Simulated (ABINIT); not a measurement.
A run of ABINIT 10.8.3 (patched build):

Contents of run.abi:

```
# Pseudopotentials
pp_dirpath "./"
pseudos "Pt.upf, Al.upf"

# Structure
acell 7.3509056321 7.3509056321 7.3509056321
rprim
     1.0000000000     0.0000000000     0.0000000000
     0.0000000000     1.0000000000     0.0000000000
     0.0000000000     0.0000000000     1.0000000000
ntypat 2
znucl 78 13
natom 4
typat 1 1 1 2
xred
     0.5000000000     0.0000000000     0.5000000000
     0.5000000000     0.5000000000     0.0000000000
     0.0000000000     0.5000000000     0.5000000000
     0.0000000000     0.0000000000     0.0000000000

# Plane-wave basis
ecut 1142.878222 eV

# k points
kptopt 1
ngkpt 7 7 7
nshiftk 1
shiftk 0.0 0.0 0.0

# Exchange and correlation
ixc 11

# Bands and occupations
nband 35
occopt 3
tsmear 0.05 eV

# SCF cycle
nstep 100
tolvrs 1.0e-10

# Output
iomode 3
prtwf 0
prtden 0
prteig 0
prtebands 0
```

Potentials or basis: PseudoDojo NC SR PBE v0.5 stringent.

Command:

```bash
$ abinit run.abi > log 2>&1
```

Hardware: 1 thread of Arm Neoverse V1, with other jobs on the host.

**Question.** Estimate the wall time of this run.

**Answer.** Run time: 2.8 min on 1 thread of Arm Neoverse V1, on a shared host, peak memory 0.13 GiB. Counts: scf iterations 10, mpi ranks 1, k points 20, bands 35, plane waves 5192.
